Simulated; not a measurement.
# Ta2O5: equal strain of all cell vectors

A series on Ta2O5: equal strain of all cell vectors, -3 to +3 %; the shape is held and the atoms relax. Wanted: energy, stress and any gap along the series.

Method: DFT r2SCAN, scalar-relativistic, plane waves, PAW.

2 further runs of the same task are left out: 2 set aside as unsound or not needed.

## 1. The structure to begin with

Symmetry: Cmmm, No. 65, orthorhombic system. Conventional cell: a = 3.838 Å, b = 13.034 Å, c = 3.858 Å, α = 90.00°, β = 90.00°, γ = 90.00°. Around Ta (site symmetry m2m) lie 6 O at 1.90 to 2.21 Å. Around O (site symmetry m2m) lie 2 Ta at 1.93 Å. O (site symmetry m2m) has 3 Ta at 1.99 to 2.21 Å in its first shell of neighbours. O (site symmetry mmm) has 2 Ta at 1.90 Å in its first shell of neighbours.

Structure file:

```
CELL_PARAMETERS angstrom
3.83789 0.00000 0.00000
0.00000 3.85791 0.00000
-1.92036 0.00000 6.51718
ATOMIC_POSITIONS crystal
Ta 0.64567 0.00000 0.79142
Ta 0.35433 0.00000 0.20858
O 0.64929 0.50000 0.79890
O 0.35071 0.50000 0.20110
O 0.18506 0.00000 0.87023
O 0.81494 0.00000 0.12977
O 0.50000 0.00000 0.50000
```

It goes back to an entry of the Materials Project, which need not be the stable form.

It is the result of an earlier relaxation at this level (volume 13.78 Å³/atom; gap on the mesh: 2.69 eV).

The unstrained cell was computed beforehand with the same settings: E(σ→0) = -22740.0846 eV for 7 atoms, gap 2.69 eV over the zone.

## 2. The cell strained by -1.5 %

The input, input.yaml:

```yaml
crystal:
  lattice:
    - [3.7803195903, 0.0, 0.0]
    - [0.0, 3.8000414659, 0.0]
    - [-1.8915547959, 0.0, 6.4194197893]
  atoms:
    - { symbol: Ta, position: [0.6456676884, 0.0, 0.7914242706] }
    - { symbol: Ta, position: [0.3543323116, 0.0, 0.2085757294] }
    - { symbol: O, position: [0.6492941207, 0.5, 0.7988981407] }
    - { symbol: O, position: [0.3507058793, 0.5, 0.2011018593] }
    - { symbol: O, position: [0.1850583547, 0.0, 0.8702266246] }
    - { symbol: O, position: [0.8149416453, 0.0, 0.1297733754] }
    - { symbol: O, position: [0.5, 0.0, 0.5] }
basis:
  ecutwfc: 500
kpoints:
  mp_grid: { grid: [6, 6, 4] }
hamiltonian:
  xc: r2scan
scf:
  occupations: { method: gaussian, width: 0.02 }
output:
  forces: true
  stress: true
  eigenvalues: true
relax:
  adjacent_minimum: "off"
  f_tol: 0.008
  max_steps: 40
```

Started as:

```console
$ dft run input.yaml --threads 2 --pin off --max-ram 5120MiB --backend cpu --events-out ev --progress --plain --runs-dir out
```

Log, cut to the lines that bear on the results:

```text
Warning: output.stress: scf.convergence.dr2_threshold = 6.4e-8 eV (the default of a walk held to its f_tol) is looser than the 7e-10 eV advised for a printed stress (1e-10 eV for each atom of the cell: 7). What an SCF threshold leaves in a stress goes as its square root, and in the free [...]
Warning: RAYON_NUM_THREADS=2 ignored (pool sized by the plan → 2); use --threads N
[...]
Pseudopotentials: kind: paw
Pseudopotential: Ta, paw, valence charge 13, recommended cutoff 500 eV (meta_gga), Ta.paw
Pseudopotential: O, paw, valence charge 6, recommended cutoff 500 eV (meta_gga), O.paw
Functional definition: r2SCAN
[...]
Crystal: 7 atoms, lattice volume = 92.217 Å³
Basis set: ecut = 500 eV, 2305 PW (Γ), exchange–correlation on 120×120×200 points (64 copies of the dense FFT grid, shifted against one another)
Bands: 35, of which v1, the nominal top of the filled ones, is band 28 counted from 1 (27 counted from 0)
Symmetry: 4 space group operations
Space group: P2/m (ITA 10), of the structure as read, at distance tolerance 4.5e-5 Å
k-points: 56 of 144
[...]
SCF iter   1: F=—  HF=-22739.838328 eV  |F-HF|=—  |Δ(HF+E_count)|=         —  Δρ=1.06e-2  dr2=1.12e-1  dr2_τ=5.25e-1  ethr=1.77e-3  ⟨swp⟩=6.0  Hψ=8247  notcnv=0
[...]
relax step   1: F+E_penalty+E_count = -22739.93028086 eV  Δ(F+E_penalty+E_count) = +0.000e0 eV  max|allowed force component| = 9.849e-2 eV/Å  Δτ_max = 0.0000 Å  (7 SCF iters, dr2 threshold 1.60e-6 eV, accepted)
[...]
SCF iter   2: F=-22739.932542 eV  HF=-22739.932542 eV  |F-HF|=2.90e-9  |Δ(HF+E_count)|=   2.18e-9  Δρ=2.04e-6  dr2=7.08e-9  dr2_τ=1.17e-9  ethr=6.20e-11  ⟨swp⟩=4.6  Hψ=6293  notcnv=0
[...]
SCF converged after 2 iterations
Free energy (F): -22739.932542 eV
[...]
E sigma→0 (E₀):  -22739.932542 eV
Fermi energy:    8.742547 eV
[...]
--- Forces (eV/Å), atoms counted from 1 ---
  atom   1  Ta     0.00037705    -0.00000000     0.00015436
  atom   2  Ta    -0.00037705     0.00000000    -0.00015436
  atom   3  O     -0.00002766     0.00000000    -0.00014608
  atom   4  O      0.00002766    -0.00000000     0.00014608
  atom   5  O     -0.00067986    -0.00000000    -0.00007128
  atom   6  O      0.00067986     0.00000000     0.00007128
  atom   7  O      0.00000000     0.00000000     0.00000000
[...]
--- Stress (GPa, compression-positive) ---
       11.028954       0.000000      -0.000578
        0.000000      13.543193       0.000000
       -0.000578       0.000000      10.886231
  P = ⅓ Tr σ = 11.8195 GPa (118.195 kbar)
--- Band table (eV; the first three rows and the last of 56) ---
[...]
--- Relaxed structure (5 steps of the walk, 5 accepted, 0 SCFs on fresh bases) ---
  F+E_penalty+E_count = -22739.93254165 eV   max|allowed force component| = 6.814e-4 eV/Å
  atoms:
    - { symbol: Ta, position: [0.6458878459713775, 2.4641945610377244e-19, 0.7918622322356642] }
    - { symbol: Ta, position: [0.3541121540286225, -2.464194561037724e-19, 0.20813776776433557] }
    - { symbol: O, position: [0.6514285832374482, 0.49999999999999994, 0.8032701108481217] }
    - { symbol: O, position: [0.34857141676255166, 0.49999999999999994, 0.19672988915187817] }
    - { symbol: O, position: [0.18451742704082263, -6.0922278488585e-19, 0.8691438521129108] }
    - { symbol: O, position: [0.8154825729591773, 6.092227848858502e-19, 0.1308561478870891] }
    - { symbol: O, position: [0.49999999999999994, -1.086038869577233e-35, 0.49999999999999994] }
```

Run time: 68 s. Hardware: 2 threads of Oxide Virtual Turin-like (Zen 5), shared host; peak memory 0.7 GiB.

Step by step:

```
step  E - E(step 1) (eV/cell)  largest force component (eV/Å)
   1                   0.0000                          0.0985
   2                  -0.0013                          0.0465
   3                  -0.0021                          0.0496
   4                  -0.0023                          0.0183
   5                  -0.0023                          0.0007
```

Step 1 is the start.

The cell is held at each strain. Atoms start from the nearest strain of the same sign that is done.

## 3. Seeking the band edges at -1.5 %

The input, input.yaml:

```yaml
crystal:
  lattice:
    - [3.7803195903, 0.0, 0.0]
    - [0.0, 3.8000414659, 0.0]
    - [-1.8915547959, 0.0, 6.4194197893]
  atoms:
    - { symbol: Ta, position: [0.645887846, 0.0, 0.7918622322] }
    - { symbol: Ta, position: [0.354112154, 0.0, 0.2081377678] }
    - { symbol: O, position: [0.6514285832, 0.5, 0.8032701108] }
    - { symbol: O, position: [0.3485714168, 0.5, 0.1967298892] }
    - { symbol: O, position: [0.184517427, 0.0, 0.8691438521] }
    - { symbol: O, position: [0.815482573, 0.0, 0.1308561479] }
    - { symbol: O, position: [0.5, 0.0, 0.5] }
basis:
  ecutwfc: 500
kpoints:
  mp_grid: { grid: [6, 6, 4] }
  band_path: { path: [VBM, CBM], npoints: 2 }
hamiltonian:
  xc: r2scan
scf:
  occupations: { method: gaussian, width: 0.02 }
output:
  forces: true
  stress: true
  eigenvalues: true
checkpoint:
  read: start.run
  write: ck
  compress: false
  write_wavefunctions: false
  write_every: 100000
```

Started as:

```console
$ dft run input.yaml --threads 2 --pin off --max-ram 5120MiB --backend cpu --events-out ev --progress --plain --runs-dir out
```

Log, cut to the lines that bear on the results:

```text
[...]
SCF converged after 2 iterations
Free energy (F): -22739.932542 eV
[...]
E sigma→0 (E₀):  -22739.932542 eV
Fermi energy:    8.742555 eV
[...]
--- Forces (eV/Å), atoms counted from 1 ---
  atom   1  Ta     0.00037593    -0.00000000     0.00015396
  atom   2  Ta    -0.00037593     0.00000000    -0.00015396
  atom   3  O     -0.00002801     0.00000000    -0.00015376
  atom   4  O      0.00002801    -0.00000000     0.00015376
  atom   5  O     -0.00067944    -0.00000000    -0.00006387
  atom   6  O      0.00067944     0.00000000     0.00006387
  atom   7  O      0.00000000     0.00000000     0.00000000
[...]
--- Stress (GPa, compression-positive) ---
       11.028975       0.000000      -0.000575
        0.000000      13.543154       0.000000
       -0.000575       0.000000      10.886168
  P = ⅓ Tr σ = 11.8194 GPa (118.194 kbar)
--- Band table (eV; the first three rows and the last of 56) ---
[...]
```

Run time: 49 s. Hardware: 2 threads of Oxide Virtual Turin-like (Zen 5), shared host; peak memory 0.67 GiB.

start.run is the saved state of the run that this one goes on from.

bands.tsv puts the valence top at k = (0.500, 0.500, 0.000) and the conduction bottom at (0.000, 0.000, 0.500) (fractions of the reciprocal vectors), 2.791 eV apart.

## 4. Strain +1.5 %

The input, input.yaml:

```yaml
crystal:
  lattice:
    - [3.8954562275, 0.0, 0.0]
    - [0.0, 3.9157787694, 0.0]
    - [-1.9491656019, 0.0, 6.6149351128]
  atoms:
    - { symbol: Ta, position: [0.6456676884, 0.0, 0.7914242706] }
    - { symbol: Ta, position: [0.3543323116, 0.0, 0.2085757294] }
    - { symbol: O, position: [0.6492941207, 0.5, 0.7988981407] }
    - { symbol: O, position: [0.3507058793, 0.5, 0.2011018593] }
    - { symbol: O, position: [0.1850583547, 0.0, 0.8702266246] }
    - { symbol: O, position: [0.8149416453, 0.0, 0.1297733754] }
    - { symbol: O, position: [0.5, 0.0, 0.5] }
basis:
  ecutwfc: 500
kpoints:
  mp_grid: { grid: [6, 6, 4] }
hamiltonian:
  xc: r2scan
scf:
  occupations: { method: gaussian, width: 0.02 }
output:
  forces: true
  stress: true
  eigenvalues: true
relax:
  adjacent_minimum: "off"
  f_tol: 0.008
  max_steps: 40
```

Started as:

```console
$ dft run input.yaml --threads 2 --pin off --max-ram 5120MiB --backend cpu --events-out ev --progress --plain --runs-dir out
```

Log, cut to the lines that bear on the results:

```text
Warning: output.stress: scf.convergence.dr2_threshold = 6.4e-8 eV (the default of a walk held to its f_tol) is looser than the 7e-10 eV advised for a printed stress (1e-10 eV for each atom of the cell: 7). What an SCF threshold leaves in a stress goes as its square root, and in the free [...]
Warning: RAYON_NUM_THREADS=2 ignored (pool sized by the plan → 2); use --threads N
[...]
Pseudopotentials: kind: paw
Pseudopotential: Ta, paw, valence charge 13, recommended cutoff 500 eV (meta_gga), Ta.paw
Pseudopotential: O, paw, valence charge 6, recommended cutoff 500 eV (meta_gga), O.paw
Functional definition: r2SCAN
[...]
Crystal: 7 atoms, lattice volume = 100.903 Å³
Basis set: ecut = 500 eV, 2537 PW (Γ), exchange–correlation on 120×120×216 points (64 copies of the dense FFT grid, shifted against one another)
Bands: 35, of which v1, the nominal top of the filled ones, is band 28 counted from 1 (27 counted from 0)
Symmetry: 4 space group operations
Space group: P2/m (ITA 10), of the structure as read, at distance tolerance 4.7e-5 Å
[...]
  atom   5  O     -0.00125049    -0.00000000     0.00184778
  atom   6  O      0.00125049     0.00000000    -0.00184778
  atom   7  O      0.00000000     0.00000000     0.00000000
[...]
--- Stress (GPa, compression-positive) ---
       -8.841748       0.000000       0.008524
        0.000000     -11.345187       0.000000
        0.008524       0.000000      -8.901918
  P = ⅓ Tr σ = -9.6963 GPa (-96.963 kbar)
--- Band table (eV; the first three rows and the last of 56) ---
[...]
--- Relaxed structure (4 steps of the walk, 4 accepted, 0 SCFs on fresh bases) ---
  F+E_penalty+E_count = -22739.94600496 eV   max|allowed force component| = 5.802e-3 eV/Å
  atoms:
    - { symbol: Ta, position: [0.6454407325155709, 9.801180930878432e-20, 0.790901681032627] }
    - { symbol: Ta, position: [0.35455926748442906, -9.801180930878432e-20, 0.20909831896737294] }
    - { symbol: O, position: [0.6481719804405817, 0.49999999999999994, 0.7965439325660674] }
    - { symbol: O, position: [0.35182801955941834, 0.49999999999999994, 0.20345606743393246] }
    - { symbol: O, position: [0.18538682776333926, -1.12901202724834e-19, 0.8708286029850941] }
    - { symbol: O, position: [0.8146131722366609, 1.1290120272483397e-19, 0.12917139701490588] }
    - { symbol: O, position: [0.5, -3.513130661877689e-36, 0.5] }
```

It took 63 s on 2 threads of Oxide Virtual Turin-like (Zen 5), shared host; peak memory 0.74 GiB.

The steps of the relaxation:

| step | E - E(step 1) (eV/cell) | largest force component (eV/Å) |
| --- | --- | --- |
| 1 | 0.0000 | 0.0957 |
| 2 | -0.0011 | 0.0197 |
| 3 | -0.0012 | 0.0113 |
| 4 | -0.0012 | 0.0058 |

Step 1 is the start.

## 5. Band edges over the zone at +1.5 %

The input, input.yaml:

```yaml
crystal:
  lattice:
    - [3.8954562275, 0.0, 0.0]
    - [0.0, 3.9157787694, 0.0]
    - [-1.9491656019, 0.0, 6.6149351128]
  atoms:
    - { symbol: Ta, position: [0.6454407325, 0.0, 0.790901681] }
    - { symbol: Ta, position: [0.3545592675, 0.0, 0.209098319] }
    - { symbol: O, position: [0.6481719804, 0.5, 0.7965439326] }
    - { symbol: O, position: [0.3518280196, 0.5, 0.2034560674] }
    - { symbol: O, position: [0.1853868278, 0.0, 0.870828603] }
    - { symbol: O, position: [0.8146131722, 0.0, 0.129171397] }
    - { symbol: O, position: [0.5, 0.0, 0.5] }
basis:
  ecutwfc: 500
kpoints:
  mp_grid: { grid: [6, 6, 4] }
  band_path: { path: [VBM, CBM], npoints: 2 }
hamiltonian:
  xc: r2scan
scf:
  occupations: { method: gaussian, width: 0.02 }
output:
  forces: true
  stress: true
  eigenvalues: true
checkpoint:
  read: start.run
  write: ck
  compress: false
  write_wavefunctions: false
  write_every: 100000
```

Started as:

```console
$ dft run input.yaml --threads 2 --pin off --max-ram 5120MiB --backend cpu --events-out ev --progress --plain --runs-dir out
```

Log:

```text
Warning: RAYON_NUM_THREADS=2 ignored (pool sized by the plan → 2); use --threads N
Engine: dft, x86_64-unknown-linux-gnu
Pseudopotentials: kind: paw
Pseudopotential: Ta, paw, valence charge 13, recommended cutoff 500 eV (meta_gga), Ta.paw
Pseudopotential: O, paw, valence charge 6, recommended cutoff 500 eV (meta_gga), O.paw
Functional definition: r2SCAN
  parameter k0 = 0.174
  parameter k1 = 0.065
  parameter a1 = 4.9479
  exchange = r2scan_x(k0 = k0, k1 = k1, a1 = a1)
  correlation = r2scan_c
Crystal: 7 atoms, lattice volume = 100.903 Å³
Basis set: ecut = 500 eV, 2537 PW (Γ), exchange–correlation on 120×120×216 points (64 copies of the dense FFT grid, shifted against one another)
Bands: 35, of which v1, the nominal top of the filled ones, is band 28 counted from 1 (27 counted from 0)
Symmetry: 4 space group operations
Space group: P2/m (ITA 10), of the structure as read, at distance tolerance 4.7e-5 Å
k-points: 56 of 144
Non-local potential: Ta, projectors of the file, l = 0: 3, l = 1: 2, l = 2: 2, l = 3: 1
Non-local potential: O, projectors of the file, l = 0: 2, l = 1: 2, l = 2: 1
PAW form: soft (Blöchl's): semilocal exchange-correlation on the pseudo side does not see the compensation charge
PAW frozen core: Ta, regenerated for the run's functional (the file was generated under x = pbe(κ = 0.804, μ = 0.2195149727645171), c = pbe(β = 0.06672455060314922))
PAW frozen core: O, regenerated for the run's functional (the file was generated under x = pbe(κ = 0.804, μ = 0.2195149727645171), c = pbe(β = 0.06672455060314922))
PAW one-centre angular grid: Ta, 590 points (default); XC on 160 Gauss nodes
PAW one-centre angular grid: O, 302 points (default); XC on 160 Gauss nodes
Initial density: read from a saved state, or passed on in memory by an earlier SCF of this step, an earlier step, the calling program or the single point that the run made first
Initial wavefunctions: pseudopotential atomic-orbital guess
Functional: x = r2scan, c = r2scan; τ floored in thin density (d = 2e-4 eV/Å³)
iter 1 solved again at ethr=4.12e-8 eV; its pass at ethr=3.10e-3 eV (dr2=2.31e-5 eV) is discarded
SCF iter   1: F=—  HF=-22739.946005 eV  |F-HF|=—  |Δ(HF+E_count)|=         —  Δρ=3.06e-6  dr2=5.75e-9  dr2_τ=4.35e-10  ethr=4.12e-8  ⟨swp⟩=3.9  Hψ=14174  notcnv=0
preconditioner: auto → Resta (q_TF=auto, 2.473 Å⁻¹)  ε∞=4.9  [insulator: Δε(μ)=2.568 eV  Ē_g=11.808 eV  σ=0.020 eV  W_gap=1.00  n_scr=26 (ndim 8)  ℏωp=23.4 eV  f_vac=0.164  D(μ)=0.00/eV (n_scr^D=0)  ε∞_Penn≈4.9]
SCF iter   2: F=-22739.946005 eV  HF=-22739.946005 eV  |F-HF|=9.06e-10  |Δ(HF+E_count)|=   1.53e-7  Δρ=1.73e-6  dr2=2.20e-9  dr2_τ=1.88e-10  ethr=1.03e-11  ⟨swp⟩=7.4  Hψ=7846  notcnv=0
SCF 1 converged in 2 iterations: F = -22739.946005 eV  dr2 = 2.20e-9
NSCF: frozen V_eff on 80 k-points
NSCF: frozen V_eff on 80 k-points
NSCF: frozen V_eff on 80 k-points
NSCF: frozen V_eff on 80 k-points
NSCF: frozen V_eff on 80 k-points
NSCF: frozen V_eff on 36 k-points
NSCF: frozen V_eff on 33 k-points
NSCF: frozen V_eff on 34 k-points
NSCF: frozen V_eff on 26 k-points
NSCF: frozen V_eff on 21 k-points
NSCF: frozen V_eff on 7 k-points
NSCF: frozen V_eff on 3 k-points
SCF converged after 2 iterations
Free energy (F): -22739.946005 eV
Harris-Foulkes:  -22739.946005 eV  (|F-HF|=9.06e-10)
Internal energy: -22739.946005 eV  (E = F + TS)
E sigma→0 (E₀):  -22739.946005 eV
Fermi energy:    7.453517 eV
--- Per-component energies (eV) ---
  E_band       = -630.275991
  E_kinetic    = 1599.240583
  E_local      = -4472.362464  (includes V_loc(G=0)·N_el)
  E_nonlocal   = 263.937660
  E_hartree    = 1656.374192
  E_xc         = -771.024528
  E_vxc        = -965.518281  (∫ρ·V_xc dr)
  E_paw        = -17645.032703  (= ΣΔE_a)
  E_vpaw       = -424.586531  (= ΣTr[D̂ρ^β])
  E_aug_tail   = 0.005247  (compensation charges beyond the density's cutoff)
  E_vtau       = 56.259252  (kinetic-family band-sum trace: ∫τ·v_τ [+ j·A + Jᵃ·Aᵃ] dr)
  E_ewald      = -3369.411725
  E_core_change = -1.672265  (= ΣΔE_core)
  E_smearing   = -0.000000  (= −TS)
  E_closure    = 0.000000  (closes the sum)
  Σ components = -22739.946005   (vs F -22739.946005, Δ=0.00e0)
--- Forces (eV/Å), atoms counted from 1 ---
  atom   1  Ta    -0.00019310    -0.00000000     0.00579844
  atom   2  Ta     0.00019310     0.00000000    -0.00579844
  atom   3  O      0.00009847     0.00000000     0.00006614
  atom   4  O     -0.00009847    -0.00000000    -0.00006614
  atom   5  O     -0.00124920    -0.00000000     0.00183549
  atom   6  O      0.00124920     0.00000000    -0.00183549
  atom   7  O      0.00000000     0.00000000     0.00000000
  max |Σ_I F_I| component: 2.17e-19 eV/Å
--- Stress (GPa, compression-positive) ---
       -8.841759       0.000000       0.008532
        0.000000     -11.345184       0.000000
        0.008532       0.000000      -8.901882
  P = ⅓ Tr σ = -9.6963 GPa (-96.963 kbar)
--- Band table (eV; the first three rows and the last of 56) ---
  k-point 0: bands = ["-63.6514", "-63.6447", "-29.6549", "-29.4830", "-29.4419", "-29.4357", "-29.2967", "-29.2804", "-13.1185", "-12.3693", "-11.8239", "-11.7115", "-11.6736", "1.0775", "1.2393", "1.2714", "3.0352", "3.0390", "3.5828", "3.7389", "4.0126", "4.3743", "4.7704", "5.1797", "5.1873", "5.4106", "5.4816", "5.6022", "8.7721", "9.1269", "9.2677", "10.7508", "10.7783", "11.8152", "12.2071"]
  k-point 1: bands = ["-63.6512", "-63.6449", "-29.6273", "-29.4845", "-29.4708", "-29.4342", "-29.2954", "-29.2817", "-13.0445", "-12.3737", "-11.9413", "-11.7190", "-11.6221", "0.4860", "1.1860", "2.0289", "3.0806", "3.2477", "3.5412", "3.5657", "3.9214", "4.4269", "4.8760", "5.1820", "5.2459", "5.3124", "5.3892", "5.5482", "8.7538", "9.1476", "9.2589", "10.6671", "10.8605", "12.1836", "12.2611"]
  k-point 2: bands = ["-63.6510", "-63.6451", "-29.5797", "-29.5196", "-29.4859", "-29.4328", "-29.2938", "-29.2834", "-12.9566", "-12.3810", "-12.0502", "-11.7170", "-11.5994", "0.2474", "1.1111", "2.5419", "3.1303", "3.3312", "3.4927", "3.5831", "3.6976", "4.4873", "5.0416", "5.1516", "5.1909", "5.2817", "5.3578", "5.4404", "8.7373", "9.1666", "9.2520", "10.5817", "10.9403", "12.1060", "12.1627"]
  k-point 55: bands = ["-63.6468", "-63.6464", "-29.6357", "-29.6056", "-29.4990", "-29.4558", "-29.3981", "-29.3949", "-12.1611", "-11.8082", "-11.5763", "-10.3722", "-10.3600", "0.3495", "0.5018", "0.5698", "0.5909", "1.0873", "1.4081", "1.5208", "2.4536", "2.5666", "2.8140", "3.8312", "4.1848", "5.5646", "6.0620", "6.1694", "9.6267", "11.3402", "11.9101", "12.4906", "12.7332", "12.9841", "13.2376"]
```

Run time: 29 s. Hardware: 2 threads of Oxide Virtual Turin-like (Zen 5), shared host; peak memory 0.71 GiB.

The edges found: valence top at (0.500, 0.500, 0.000), conduction bottom at (0.000, 0.000, 0.500), gap 2.568 eV.

(Continued in part 2 of 2.)
